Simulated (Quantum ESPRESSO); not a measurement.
## SiO2: Wannier functions under several settings

```
Si O
1.0
    -2.47729    2.47729    3.65567
     2.47729   -2.47729    3.65567
     2.47729    2.47729   -3.65567
Si O
2 4
Cartesian
  0.0000 2.4773 1.8278
  0.0000 0.0000 0.0000
  -0.4795 3.7159 0.9139
  -1.2386 1.9978 2.7418
  1.2386 2.9568 2.7418
  0.4795 1.2386 0.9139
```

The cell comes from a database or a generator and needn't be the stable form of this composition.

All runs used Quantum ESPRESSO 7.5; potentials GBRV 1.5 PBE; k mesh 5 × 5 × 5; given cell; no spin polarisation; cutoff 612 eV; occupations fermi-dirac, width 0.05 eV.

```tsv
level	start	Wannier mesh	functions	spread a function (Å²)	RMS miss of the bands (meV)
PBE	atomic projections with disentanglement	5 × 5 × 5	24	0.94	1
PBE	atomic projections with disentanglement, not minimised	5 × 5 × 5	?	?	?
PBE	SCDM with an erfc weight	5 × 5 × 5	24	2.40	5
PBE	SCDM on the occupied bands	5 × 5 × 5	12	0.80	0
```

Task: What stands in the row left open?

Result: Functions 24; spread a function 2.29 Å²; RMS miss of the bands 2 meV.

Caveats: the Wannier minimisation didn't converge (some runs).

Cost: 4 timed runs behind this (inputs of 6 atoms) took 7.2 to 18 min of wall time each, on one thread of Arm Neoverse V1. The hosts were shared with other jobs, which can slow a run.
